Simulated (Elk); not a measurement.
The system is CdSe.

```
CELL_PARAMETERS angstrom
0.00000 3.07027 3.07027
3.07027 0.00000 3.07027
3.07027 3.07027 0.00000
ATOMIC_POSITIONS crystal
Cd 0.00000 0.00000 0.00000
Se 0.25000 0.25000 0.25000
```

Measurements of this composition are mostly on another form, of space group No. 186.

Base run:

```yaml
Program: Elk 11.2.3 (patched build)
Functional: PBEsol
Potentials_or_basis: APW+lo
rgkmax: 8
k_mesh: 8 × 8 × 8
Occupations: fermi-dirac, width 0.05 eV
Spin: spin-orbit coupling, no magnetisation
```

Its results: band gap on the k mesh 0.30 eV, direct.

The run is repeated on the same cell with these changes: functional from PBEsol to PBE. What comes out?

Band gap on the k mesh 0.43 eV, direct.

Caveats: spin-orbit coupling enters by a second variation, which tends to give splittings of heavy p shells too low and no reliable volumes.

Not every run made on this cell is shown here.

Of two timed runs behind this (inputs of 2 atoms), the shorter needed 89 s of wall time and the longer 1.9 min, on 4 threads of Arm Neoverse V1 or Arm Neoverse V2. The hosts were shared, so the times are rough.
